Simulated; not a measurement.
Input and command of a plane-wave DFT calculation:

```yaml
crystal:
  lattice:
    - [4.2693010137, 0.0, 0.0]
    - [0.0, 4.2693010137, 0.0]
    - [0.0, 0.0, 2.8202113806]
  atoms:
    - { symbol: Mn, position: [0.0, 0.0, 0.0], spin: 4.0 }
    - { symbol: Mn, position: [0.5, 0.5, 0.5], spin: 4.0 }
    - { symbol: F, position: [0.3060903857, 0.3060903857, 0.0] }
    - { symbol: F, position: [0.1939096143, 0.8060903857, 0.5] }
    - { symbol: F, position: [0.6939096143, 0.6939096143, 0.0] }
    - { symbol: F, position: [0.8060903857, 0.1939096143, 0.5] }
basis:
  ecutwfc: 420
kpoints:
  mp_grid: { grid: [4, 4, 6] }
hamiltonian:
  xc: pbe
  hubbard: { sites: [{ species: Mn, l: d, u_eff: 3.9 }] }
scf:
  occupations: { method: gaussian, width: 0.1 }
  lower_state_search: "off"
output:
  forces: true
  stress: true
  eigenvalues: true
  populations: true
magnetization:
  spin_polarized: true
```

```bash
dft run input.yaml --threads 1 --pin off --max-ram 2560MiB --backend cpu --events-out ev --progress --plain --runs-dir out
```

Processor: Arm Neoverse V1, 1 thread, on a host shared with other jobs.

**Question.** How long does it run, and how much memory does it take?

**Answer.** About 12 s on 1 thread of Arm Neoverse V1 (shared host), peak memory 0.39 GiB. It solves 40 bands at 24 k points (the mesh reduced by the symmetry that the task leaves, which can be less than the crystal's) with about 1009 plane waves, in 11 SCF iterations.
